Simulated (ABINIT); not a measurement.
Crystal: NbB2.

```
Nb B
1.0
     3.08600    0.00000    0.00000
    -1.54300    2.67255    0.00000
     0.00000    0.00000    3.30600
Nb B
1 2
Direct
  0.00000 0.00000 0.00000
  0.66667 0.33333 0.50000
  0.33333 0.66667 0.50000
```

Base run:

* Program: ABINIT 10.8.3 (patched build)
* Functional: r2SCAN
* Potentials or basis: unnamed-code PAW PBE default generated set, frozen core
* Cutoff: 490 eV
* k mesh: 10 × 10 × 8
* Occupations: fermi-dirac, width 0.05 eV
* Spin: no spin polarisation

Its results: band gap on the k mesh none (metal or under the smearing width); pressure 4.5 GPa.

Problem. The run is repeated on the same cell with these changes: potentials or basis from unnamed-code PAW PBE default generated set, frozen core to SG15 NC PBE v1.2; cutoff from 490 eV to 1333 eV. What comes out?

Solution. Band gap on the k mesh none (metal or under the smearing width); pressure 3.7 GPa.

Caveats: the atomic spheres overlap (some runs); the PAW data sets were made with another functional, which shifts forces and pressure a little (some runs); the potentials were made for another functional, which shifts forces and pressure (some runs).

Cost: of two timed runs behind this (r2SCAN single point; inputs of 3 atoms), the shorter took 43 s of wall time and the longer 69 s, on 4 MPI ranks of Arm Neoverse V1. Launch command: `mpirun --bind-to none -np 4 abinit run.abi > log 2>&1`. The hosts were shared with other jobs, which can slow a run.
